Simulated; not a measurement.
**Generalised stacking fault in ZrO$_{2}$**

All numbers below come from an electronic-structure code, DFT PBE, scalar-relativistic, plane waves, PAW. Cutoff 420 eV, Γ-centred 7×7×3 k-points, Gaussian smearing of 0.05 eV. No spin polarisation. Energies are free energies at this smearing, counted from the undisturbed cell; pressure is positive in compression.

Reference structure (relaxed at this level; this fluorite-type form isn't the usual structure):

```xyz
9
Lattice="2.5579 -2.5579 0.0000 2.5579 0.0000 -2.5579 5.1158 5.1158 5.1158" Properties=species:S:1:pos:R:3 pbc="T T T"
Zr    4.2632    4.2632    4.2632
Zr    4.2632    1.7054    1.7054
Zr    4.2632   -0.8525   -0.8525
O     5.5422    0.4264    0.4264
O     0.4264    0.4264    0.4264
O     5.5422    2.9843    2.9843
O     8.1001    2.9843    2.9843
O     2.9843    2.9843    2.9843
O     2.9843    0.4264    0.4264
```

The cut lies on the cell's a–b face, a (1 1 1) plane (indices in the standard cell, whose axes needn't be the Cartesian ones shown) of area 11.33 Å², between layers 1.48 Å apart. Vector c is tilted by f times 1·a + 0·b (length 3.617 Å) with the atoms' Cartesian places fixed: one unrelaxed fault a cell.

| f | γ (mJ/m²) | shear traction, the slope of γ along the slip (GPa) | gap on the mesh (eV) |
| --- | --- | --- | --- |
| 0.0000 | 0 | 0.0 | 3.40 |
| 0.1000 | 447 | 24.7 | 2.97 |
| 0.2000 | ? | ? | 2.23 |
| 0.3000 | 3677 | 55.9 | 1.44 |
| 0.4000 | 5507 | 40.8 | 0.86 |
| 0.5000 | 6310 | 0.0 | 0.76 |

By symmetry 0.6000 repeats 0.4000, 0.8000 repeats 0.2000, 0.7000 repeats 0.3000, 0.9000 repeats 0.1000 in energy, with the opposite slope along the path.

Give the withheld values.

γ (mJ/m²) at f = 0.2000: 1760; shear traction, the slope of γ along the slip (GPa) at f = 0.2000: 46.8.

Cost: 6 runs of about 3.3 core-minutes in all, on Arm Neoverse N1 (shared hosts).